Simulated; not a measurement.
Theory: DFT PBE, scalar-relativistic, plane waves, PAW. All cells share a 420 eV cutoff and Γ-centred k meshes spaced at most about 0.3 Å⁻¹ (2π included). No spin polarisation.

All energies are static (0 K, no zero-point motion).

Two forms of GeAs₂ were relaxed alike.

A.

```
CELL_PARAMETERS angstrom
5.26732 0.00000 0.00000
0.00000 5.26732 0.00000
0.00000 0.00000 5.62394
ATOMIC_POSITIONS crystal
Ge 0.50000 0.50000 0.00000
Ge 0.00000 0.00000 0.00000
As 0.83376 0.33376 0.27321
As 0.66624 0.83376 0.72679
As 0.16624 0.66624 0.27321
As 0.33376 0.16624 0.72679
```

B.

```
CELL_PARAMETERS angstrom
10.70442 0.00000 0.00000
0.00000 15.50811 0.00000
0.00000 0.00000 3.77406
ATOMIC_POSITIONS crystal
Ge 0.57041 0.84937 0.00000
Ge 0.42959 0.15063 0.00000
Ge 0.07041 0.65063 0.00000
Ge 0.92959 0.34937 0.00000
Ge 0.78432 0.72696 0.50000
Ge 0.21568 0.27304 0.50000
Ge 0.28432 0.77304 0.50000
Ge 0.71568 0.22697 0.50000
As 0.64000 0.69756 0.00000
As 0.36000 0.30244 0.00000
As 0.14000 0.80244 0.00000
As 0.86000 0.19756 0.00000
As 0.75604 0.94629 0.00000
As 0.24396 0.05371 0.00000
As 0.25605 0.55371 0.00000
As 0.74396 0.44629 0.00000
As 0.87634 0.87763 0.50000
As 0.12366 0.12237 0.50000
As 0.37634 0.62237 0.50000
As 0.62366 0.37763 0.50000
As 0.93605 0.60509 0.50000
As 0.06395 0.39491 0.50000
As 0.43605 0.89491 0.50000
As 0.56395 0.10509 0.50000
```

Question: Which is lower in energy, and by how much?

Answer: B is lower, by 19 meV/atom. A has space group P-42_1m (No. 113), 26.0 Å³/atom and a gap of 1.06 eV on its mesh; B has space group Pbam (No. 55), 26.1 Å³/atom and a gap of 0.73 eV. Counting As atoms around Ge (those within 1.25 times the shortest such distance or 1.15 times the sum of covalent radii), A and B both have Ge 4. A holds As–As pairs (shortest 2.48 Å); B holds As–As chains (shortest 2.52 Å). Origin: A, invented; B, reached from a Materials Project cell.

No dispersion correction is applied, so the spacing and binding between layers, chains or molecules are poorly described (P-42_1m, Pbam), and this can change margins and order among such cells. Kohn–Sham gaps at this level usually fall short of measured ones. Cells relaxed within their symmetry can be saddle points.
